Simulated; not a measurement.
Density of states of CaSi

```cif
data_structure
_symmetry_space_group_name_H-M 'Cmcm'
_symmetry_Int_Tables_number 63
_cell_length_a 4.5900
_cell_length_b 10.7950
_cell_length_c 3.9100
_cell_angle_alpha 90.000
_cell_angle_beta 90.000
_cell_angle_gamma 90.000
_cell_volume 193.74
loop_
_atom_site_label
_atom_site_type_symbol
_atom_site_symmetry_multiplicity
_atom_site_Wyckoff_symbol
_atom_site_fract_x
_atom_site_fract_y
_atom_site_fract_z
_atom_site_occupancy
Ca1 Ca 4 c 0.00000 0.36000 0.75000 1
Si1 Si 4 c 0.00000 0.07000 0.75000 1
```

The runs use the primitive cell with vectors (2.295, -5.397, 0.000), (2.295, 5.397, 0.000), (0.000, 0.000, 3.910) Å, to which the k mesh refers.

The cell is COD entry 1537395, as deposited and not checked against the literature; nothing was relaxed.

Method: DFT, PBE, all-electron LAPW, scalar-relativistic.

Sampling and basis: a Γ-centred 9×9×9 k mesh, Fermi–Dirac smearing of 0.08 eV, basis error target 1 meV/atom, no spin polarisation.

States per eV and cell, averaged over 0.4 eV, from -5.8 to 2.0 eV, with energies (bin centres) from the Fermi level; empty bins are left out. 

| E (eV) | total |
| --- | --- |
| -5.7 | 1.26 |
| -5.3 | 1.19 |
| -4.9 | 0.07 |
| -4.1 | 0.45 |
| -3.7 | 1.83 |
| -3.3 | 1.78 |
| -2.9 | 2.18 |
| -2.5 | 2.19 |
| -2.1 | 2.47 |
| -1.7 | 3.56 |
| -1.3 | 1.86 |
| -0.9 | 1.67 |
| -0.5 | 0.93 |
| -0.1 | 1.46 |
| 0.3 | 2.22 |
| 0.7 | 2.36 |
| 1.1 | 2.45 |
| 1.5 | 2.30 |
| 1.9 | 2.08 |

Timing: the run behind this (4 atoms in its input) took 79 s of wall time on one thread (processor not recorded). Launch command: `dft run input.yaml --threads 1 --pin off --max-ram 3072MiB --backend cpu --events-out ev --progress --plain --runs-dir out`. The program was a development build.
